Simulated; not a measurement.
Runs of the program on TaCuN2. It takes space group R-3m (No. 166, trigonal). Conventional cell: a = 3.136 Å, b = 3.136 Å, c = 17.438 Å, α = 90.00°, β = 90.00°, γ = 120.00°. Around Ta (site symmetry -3m) lie 6 N at 1.99 Å. Around Cu (site symmetry -3m) lie 2 N at 2.08 Å. N (site symmetry 3m) has 3 Ta at 1.99 Å and 1 Cu at 2.08 Å as nearest neighbours.

| potentials or basis | cutoff (eV) | basis error allowed | gap on the mesh (eV) | pressure (GPa) | largest force (eV/Å) |
| --- | --- | --- | --- | --- | --- |
| all-electron PAW datasets made for the crystal | 520 | - | 0.94 | 17.3 | 6.38 |
| all-electron LAPW, scalar-relativistic | 414 | 0.002 eV/atom | 0.94 | 17.3 | 6.38 |
| all-electron LAPW, non-relativistic | 411 | 0.002 eV/atom | 0.67 | (a) | (b) |
| all-electron LAPW, inner shells corrected to Dirac's equation | 414 | 0.002 eV/atom | 0.93 | 17.4 | 6.39 |

Alike in all rows: task band structure; level PBEsol; no spin polarisation; cell as given; k mesh 10 × 10 × 10; smearing fermi-dirac 0.05 eV.

Task: Estimate the missing entries.

Result: (a) 26.3; (b) 6.91.

Caveats: spin-orbit coupling is left out, which moves the levels of the heavy elements; forces of over 1 eV/Å show positions far from the minimum, so gaps and moduli don't describe the material at rest; relativity is left out, which matters for the heavier elements (some runs).

A k mesh can miss the band edges, and the runs leave out spin-orbit coupling on Ta.

The runs don't all hold the same shells in valence.

Time and hardware: 4 timed runs behind this (PBEsol band structure; inputs of 4 atoms) took 2.1 to 2.2 min of wall time each, on 2 threads of Intel Xeon at 2.5 GHz (Skylake/Cascade Lake). Launch command: `dft run input.yaml --threads 2 --pin off --max-ram 8192MiB --backend cpu --events-out ev --progress --plain --runs-dir out`. The hosts were shared with other jobs. The program was a development build.
